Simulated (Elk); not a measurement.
Se:

```
Se
1.0
     4.36620    0.00000    0.00000
    -2.18310    3.78124    0.00000
     0.00000    0.00000    4.95360
Se
3
Direct
  0.77460 0.77460 0.00000
  0.00000 0.22540 0.66667
  0.22540 0.00000 0.33333
```

Base run:

```yaml
Program: Elk 11.2.3 (patched build)
Functional: TB-mBJ
Potentials_or_basis: APW+lo
rgkmax: 8
k_mesh: 7 × 7 × 6
Occupations: fermi-dirac, width 0.05 eV
Spin: no spin polarisation
```

Its results: band gap on the k mesh 1.60 eV, indirect (least direct gap 1.86 eV).

Task: The run is repeated on the same cell with these changes: functional from TB-mBJ to PBEsol. What comes out?

Result: Band gap on the k mesh 1.14 eV, indirect (least direct gap 1.43 eV).

Caveats: the mesh misses the band edges, which the band path finds closer together; some core charge leaks from the spheres; this is a model potential without an energy functional, so only levels have meaning (some runs).

Wall times with 3 atoms in the input: PBEsol band structure, 49 s; TB-mBJ band structure, 3.2 min. They ran on 8 threads of Arm Neoverse V2. Launch command: `OMP_NUM_THREADS=8 elk`. Each time covers all that its run computed. The hosts were shared with other jobs, which can slow a run.
